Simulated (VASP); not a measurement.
# Li2Se (Fm-3m) in VASP: a series of runs

Aim: see how the results for Li2Se move with the level of theory and the settings. Levels: PW91, AM05, PBE, BLYP+D3, BLYP+D3(BJ). Tasks: relaxation of cell and atoms, single point.

Program: VASP 6.6.1. These are calculated values, not measurements. Logs are shortened: lines on timing, memory, paths and dates and some standing lists are left out, and cuts for length are marked.

**1. The crystal as given**

Symmetry: Fm-3m, No. 225, cubic system. The conventional cell has a = 6.005 Å, b = 6.005 Å, c = 6.005 Å, α = 90.00°, β = 90.00°, γ = 90.00°. Se (site symmetry m-3m) has 8 Li at 2.60 Å as nearest neighbours. Li (site symmetry -43m) is surrounded by 4 Se at 2.60 Å.

**2. Relaxation of cell and atoms, PW91**

Input file INCAR:

```
SYSTEM = Li2Se
PREC = Accurate ; ENCUT = 600
EDIFF = 1E-7 ; ISMEAR = -1
SIGMA = 0.05 ; LREAL = .FALSE.
LASPH = .TRUE. ; NELM = 60
ALGO = Normal ; ISIF = 3
LWAVE = .FALSE. ; LCHARG = .FALSE.
GGA = 91 ; IBRION = 2
NSW = 60 ; EDIFFG = -0.01
```

Input file KPOINTS:

```
regular mesh
0
G
  8 8 8
  0 0 0
```

Input file POSCAR:

```
Li2Se
1.0
    0.0000000000      3.0025000000      3.0025000000
    3.0025000000      0.0000000000      3.0025000000
    3.0025000000      3.0025000000      0.0000000000
Se Li
1 2
Direct
    0.0000000000      0.0000000000      0.0000000000
    0.7500000000      0.7500000000      0.7500000000
    0.2500000000      0.2500000000      0.2500000000
```

Potentials or basis: VASP PAW PBE potentials, release 64 (Se, Li_sv).

Started as:

```console
$ cat potpaw_PBE.64/Se/POTCAR potpaw_PBE.64/Li_sv/POTCAR > POTCAR
$ mpirun -np 1 vasp_std > vasp.out
```

OUTCAR:

```text
SYSTEM = Li2Se
   PREC = Accurate
   ENCUT = 600
   EDIFF = 1E-7
   ISMEAR = -1
   LREAL = .FALSE.
   LASPH = .TRUE.
   NELM = 60
   ISIF = 3
   GGA = 91
   IBRION = 2
   NSW = 60
   EDIFFG = -0.01

 ion  position               nearest neighbor table
   1  0.000  0.000  0.000-   2 2.60   3 2.60   2 2.60   2 2.60   2 2.60   3 2.60   3 2.60   3 2.60

   2  0.750  0.750  0.750-   1 2.60   1 2.60   1 2.60   1 2.60
   3  0.250  0.250  0.250-   1 2.60   1 2.60   1 2.60   1 2.60

  LATTYP: Found a face centered cubic cell.
 ALAT       =     6.0050000000

  Lattice vectors:

 A1 = (   0.0000000000,   3.0025000000,   3.0025000000)
 A2 = (   3.0025000000,   0.0000000000,   3.0025000000)
 A3 = (   3.0025000000,   3.0025000000,   0.0000000000)

Analysis of symmetry for initial positions (statically):
=====================================================================
 Subroutine PRICEL returns:
 Original cell was already a primitive cell.

 Routine SETGRP: Setting up the symmetry group for a
 face centered cubic supercell.

 Subroutine GETGRP returns: Found 48 space group operations
 (whereof 48 operations were pure point group operations)
 out of a pool of 48 trial point group operations.

The static configuration has the point symmetry O_h .

Analysis of symmetry for dynamics (positions and initial velocities):
=====================================================================
 Subroutine PRICEL returns:
 Original cell was already a primitive cell.

 Routine SETGRP: Setting up the symmetry group for a
 face centered cubic supercell.

 Subroutine GETGRP returns: Found 48 space group operations
 (whereof 48 operations were pure point group operations)
 out of a pool of 48 trial point group operations.

The dynamic configuration has the point symmetry O_h .

 Subroutine INISYM returns: Found 48 space group operations
 (whereof 48 operations are pure point group operations),
 and found     1 'primitive' translations

----------------------------------------------------------------------------------------

                                     Primitive cell

  volume of cell :      54.1351

  direct lattice vectors                    reciprocal lattice vectors
     0.000000000  3.002500000  3.002500000    -0.166527893  0.166527893  0.166527893
     3.002500000  0.000000000  3.002500000     0.166527893 -0.166527893  0.166527893
     3.002500000  3.002500000  0.000000000     0.166527893  0.166527893 -0.166527893

  length of vectors
[... 95 lines left out ...]
   NELECT =      12.0000    total number of electrons
   NUPDOWN=      -1.0000    fix difference up-down
   EMIN   =  10.00;   EMAX   =-10.00  energy-range for DOS
   EFERMI =   0.00;   METHOD = LEGACY
   ISMEAR =    -1;   SIGMA  =   0.05  broadening in eV -4-tet -1-fermi 0-gaus
   EFERMI_NEDOS =   21; number of points for ismear=-14 and -15
   IALGO  =     38    algorithm
   IMIX   =      4    mixing-type and parameters
     AMIX     =   0.40;   BMIX     =  1.00
     AMIX_MAG =   1.60;   BMIX_MAG =  1.00
  volume/ion in A,a.u.               =      18.05       121.77
  Fermi-wavevector in a.u.,A,eV,Ry     =   0.990776  1.872296 13.355989  0.981637
  Thomas-Fermi vector in A             =   2.122471
   LORBIT       =      0    0 simple, 1 ext, 2 COOP (PROOUT), +10 PAW based schemes
   GGA     = 91    functional components
   LHFCALC =     F    Hartree Fock is set to
   AEXX    =    0.0000 exact exchange contribution
   IVDW    =     0    specifies the selected vdW correction
   LEPSILON=     F    determine dielectric tensor
   LRPA    =     F    only Hartree local field effects (RPA)
 conjugate gradient relaxation of ions
 non-spin polarized calculation
  energy-cutoff  :      600.00
  volume of cell :       54.14
 maximum number of plane-waves:      1832
 NGX is ok and might be reduce to    36
   NGX = 17   NGY = 17   NGZ = 17

 number of electron      11.9999992 magnetization

 Free energy of the ion-electron system (eV)
  ---------------------------------------------------
  ext. energy  EPLUGINS =         0.00000000
  ---------------------------------------------------
  free energy    TOTEN  =       -11.20311804 eV

  energy without entropy =      -11.20311804  energy(sigma->0) =      -11.20311804

 E-fermi :   2.1101     XC(G=0):  -8.2951

 val. band max:        0.9553726526   @ k =   0.0000   0.0000   0.0000
 cond. band min:       3.9364160002   @ k =   0.5000   0.5000   0.0000
 fundamental gap:      2.9810433476
 Fermi energy:         2.1100936949

 k-point     1 :       0.0000    0.0000    0.0000
  band No.  band energies     occupation
      1     -43.8774      2.00000
      2     -43.8541      2.00000
      3     -10.4182      2.00000
      4       0.9554      2.00000
      5       0.9554      2.00000
      6       0.9554      2.00000
      7       4.3535      0.00000
      8       6.5980      0.00000
      9       6.5980      0.00000
     10       6.5980      0.00000
[... 287 lines left out ...]
 k-point    24 :      -0.3750    0.2500    0.1250
  band No.  band energies     occupation
      1     -43.8653      2.00000
      2     -43.8652      2.00000
      3      -9.9964      2.00000
      4      -1.6469      2.00000
      5      -0.3458      2.00000
      6       0.0306      2.00000
      7       6.3677      0.00000
      8       6.7316      0.00000
      9       8.6126      0.00000
     10       9.3325      0.00000

 [... further k-points ...]

------------------------ aborting loop because EDIFF is reached ----------------------------------------

  FORCE on cell =-STRESS in cart. coord.  units (eV):
  Direction    XX          YY          ZZ          XY          YZ          ZX
  --------------------------------------------------------------------------------------
  -------------------------------------------------------------------------------------
  Total        0.0174442      0.0174442      0.0174442      0.0000000      0.0000000     -0.0000000
  in kB        0.5162770      0.5162770      0.5162770      0.0000000      0.0000000     -0.0000000
  external PRESSURE =       0.5162770 kB  Pullay stress =       0.0000000 kB

 VOLUME and BASIS-vectors are now :
 -----------------------------------------------------------------------------
  energy-cutoff  :      600.00
  volume of cell :       54.14
      direct lattice vectors                 reciprocal lattice vectors
     0.000000000  3.002500000  3.002500000    -0.166527893  0.166527893  0.166527893
     3.002500000  0.000000000  3.002500000     0.166527893 -0.166527893  0.166527893
     3.002500000  3.002500000  0.000000000     0.166527893  0.166527893 -0.166527893

 POSITION                                       TOTAL-FORCE (eV/Angst)
 -----------------------------------------------------------------------------------
      0.00000      0.00000      0.00000        -0.000000      0.000000     -0.000000
      4.50375      4.50375      4.50375         0.000000     -0.000000      0.000000
      1.50125      1.50125      1.50125         0.000000      0.000000     -0.000000
 -----------------------------------------------------------------------------------
    total drift:                                0.000000      0.000000      0.000000

  FREE ENERGIE OF THE ION-ELECTRON SYSTEM (eV)
  ---------------------------------------------------
  free  energy   TOTEN  =       -11.2031180420 eV

  energy  without entropy=      -11.2031180420  energy(sigma->0) =      -11.20311804

 reached required accuracy - stopping structural energy minimisation
```

OSZICAR:

```text
N       E                     dE             d eps       ncg     rms          rms(c)
DAV:   1     0.403522387107E+02    0.40352E+02   -0.62458E+03   580   0.130E+03
DAV:   2    -0.538789936273E+01   -0.45740E+02   -0.43111E+02   752   0.200E+02
DAV:   3    -0.110024553120E+02   -0.56146E+01   -0.55963E+01   948   0.564E+01
DAV:   4    -0.114057457972E+02   -0.40329E+00   -0.40278E+00   910   0.138E+01
DAV:   5    -0.114101695791E+02   -0.44238E-02   -0.44233E-02   798   0.168E+00    0.279E+00
DAV:   6    -0.112156880231E+02    0.19448E+00   -0.35234E-01   620   0.260E+00    0.173E+00
DAV:   7    -0.111965387319E+02    0.19149E-01   -0.16159E-01   780   0.194E+00    0.746E-01
DAV:   8    -0.112028566542E+02   -0.63179E-02   -0.20685E-02   750   0.992E-01    0.215E-01
DAV:   9    -0.112028305697E+02    0.26084E-04   -0.13431E-03   810   0.193E-01    0.104E-01
DAV:  10    -0.112031101753E+02   -0.27961E-03   -0.47741E-04   622   0.143E-01    0.404E-02
DAV:  11    -0.112031135457E+02   -0.33703E-05   -0.17040E-05   786   0.353E-02    0.145E-02
DAV:  12    -0.112031186221E+02   -0.50764E-05   -0.83259E-06   672   0.180E-02    0.445E-03
DAV:  13    -0.112031182158E+02    0.40625E-06   -0.46586E-07   778   0.578E-03    0.154E-03
DAV:  14    -0.112031179921E+02    0.22369E-06   -0.42625E-08   446   0.187E-03    0.501E-04
DAV:  15    -0.112031180420E+02   -0.49879E-07   -0.10404E-08   334   0.902E-04
   1 F= -.11203118E+02 E0= -.11203118E+02  d E =-.112031E+02
```

It took 10 s on 1 thread of Intel Xeon 6975P-C (Granite Rapids), shared host; peak memory 0.2 GiB.

Results:

| Quantity | Value |
| --- | --- |
| Free energy | -11.2031 eV |
| Pressure after relaxing | 0.1 GPa |
| Band gap on the k mesh | 2.98 eV, indirect (least direct gap 3.40 eV) |

Final structure:
```
CELL_PARAMETERS angstrom
0.00000 3.00250 3.00250
3.00250 0.00000 3.00250
3.00250 3.00250 0.00000
ATOMIC_POSITIONS crystal
Se 0.00000 0.00000 0.00000
Li 0.75000 0.75000 0.75000
Li 0.25000 0.25000 0.25000
```

Levels at points of the mesh, in eV from the valence-band top:
```
           k point  band 3  band 4  band 5  band 6  band 7  band 8  band 9  band 10
(0.00, 0.00, 0.00)  -11.37    0.00    0.00    0.00    3.40    5.64    5.64     5.64
(0.50, 0.00, 0.00)  -11.01   -2.90   -0.52   -0.52    5.13    5.97    5.97     7.94
(0.50, 0.50, 0.00)  -10.90   -2.27   -1.43   -1.43    2.98    6.19   10.33    10.33
```

Caveat: the cutoff is under 1.25 times the usual one of these potentials, so pressure, stress and relaxed cells hold a basis-set (Pulay) error; the relaxation stopped at its first step, so nothing moved; the PAW data sets were made with another functional, which shifts forces and pressure a little.

**3. Relaxation of cell and atoms, AM05**

Input file INCAR:

```
ALGO = Normal
EDIFF = 1E-6
EDIFFG = -0.02
ENCUT = 600
GGA = AM
IBRION = 2
ISIF = 3
ISMEAR = -1
LASPH = True
LCHARG = False
LREAL = False
LWAVE = False
NELM = 60
NSW = 60
PREC = Accurate
SIGMA = 0.05
```

Input file KPOINTS:

```
k-points
0
Gamma
  8 8 8
```

POSCAR is that of step 2.

Potentials or basis: VASP PAW PBE potentials, release 64 (Se, Li_sv).

Started as:

```console
$ cat potpaw_PBE.64/Se/POTCAR potpaw_PBE.64/Li_sv/POTCAR > POTCAR
$ mpirun -np 1 vasp_std > vasp.out
```

Run time: 22 s. Hardware: 1 thread of Intel Xeon 6975P-C (Granite Rapids), shared host; peak memory 0.22 GiB.

It converged, with:

- Free energy: -11.0962 eV
- Relaxed volume: 17.80 Å³/atom
- Relaxed cell: a = 4.227 Å, b = 4.227 Å, c = 4.227 Å, α = 60.00°, β = 60.00°, γ = 60.00°
- Space group after relaxing (to 0.05 Å): Fm-3m (No. 225)
- Energy gained by relaxing: 0.4 meV/atom
- Ionic steps: 3
- Pressure after relaxing: 0.0 GPa
- Band gap on the k mesh: 2.93 eV, indirect (least direct gap 3.43 eV)

The path:
```tsv
step	energy change (eV)	largest force (eV/Å)	pressure (GPa)	volume (Å³)
1	0.0000	0.0000	-0.48	54.14
2	-0.0009	0.0000	-0.22	53.71
3	-0.0012	0.0000	-0.02	53.40
```

Final structure:
```
CELL_PARAMETERS angstrom
0.00000 2.98883 2.98883
2.98883 0.00000 2.98883
2.98883 2.98883 0.00000
ATOMIC_POSITIONS crystal
Se 0.00000 0.00000 0.00000
Li 0.75000 0.75000 0.75000
Li 0.25000 0.25000 0.25000
```

Levels at points of the mesh, in eV from the valence-band top:
| k point | band 2 | band 3 | band 4 | band 5 | band 6 | band 7 | band 8 | band 9 | band 10 |
| --- | --- | --- | --- | --- | --- | --- | --- | --- | --- |
| (0.00, 0.00, 0.00) | -43.79 | -11.42 | 0.00 | 0.00 | 0.00 | 3.43 | 5.61 | 5.61 | 5.61 |
| (0.50, 0.00, 0.00) | -43.81 | -11.05 | -2.95 | -0.54 | -0.54 | 5.17 | 5.95 | 5.95 | 7.97 |
| (0.50, 0.50, 0.00) | -43.80 | -10.94 | -2.30 | -1.47 | -1.47 | 2.93 | 6.23 | 10.37 | 10.37 |

Caveat: the cutoff is under 1.25 times the usual one of these potentials, so pressure, stress and relaxed cells hold a basis-set (Pulay) error; the PAW data sets were made with another functional, which shifts forces and pressure a little. A hybrid or GW would open this gap; AM05 tends to underestimate it.

**4. Single point, PBE**

Input file INCAR:

```
SYSTEM = Li2Se
PREC = Accurate
ENCUT = 520
EDIFF = 1E-7
ISMEAR = 0
SIGMA = 0.028000000000000004
LREAL = .False.
LASPH = .True.
NELM = 100
ALGO = Normal
ISIF = 2
LWAVE = .False.
LCHARG = .False.
GGA = PE
NBANDS = 13
```

Input file KPOINTS:

```
regular mesh
0
Gamma
  8 8 8
  0 0 0
```

POSCAR is that of step 3.

Started as:

```console
$ cat potpaw_PBE.64/Se/POTCAR potpaw_PBE.64/Li_sv/POTCAR > POTCAR
$ mpirun -np 1 vasp_std > vasp.out
```

Wall time 14 s (1 thread of Intel Xeon Platinum 8488C (Sapphire Rapids), shared host); peak memory 0.18 GiB.

Results (log left out):

| Quantity | Value |
| --- | --- |
| Free energy | -11.1330 eV |
| Band gap on the k mesh | 2.97 eV, indirect (least direct gap 3.39 eV) |

Levels at points of the mesh, in eV from the valence-band top:
```
           k point  band 4  band 5  band 6  band 7  band 8  band 9
(0.00, 0.00, 0.00)    0.00    0.00    0.00    3.39    5.62    5.62
(0.50, 0.00, 0.00)   -2.90   -0.53   -0.53    5.11    5.96    5.96
(0.50, 0.50, 0.00)   -2.27   -1.44   -1.44    2.97    6.18   10.31
```

Caveat: the cutoff is under 1.25 times the usual one of these potentials, so pressure, stress and relaxed cells hold a basis-set (Pulay) error.

(Continued in part 2 of 2.)
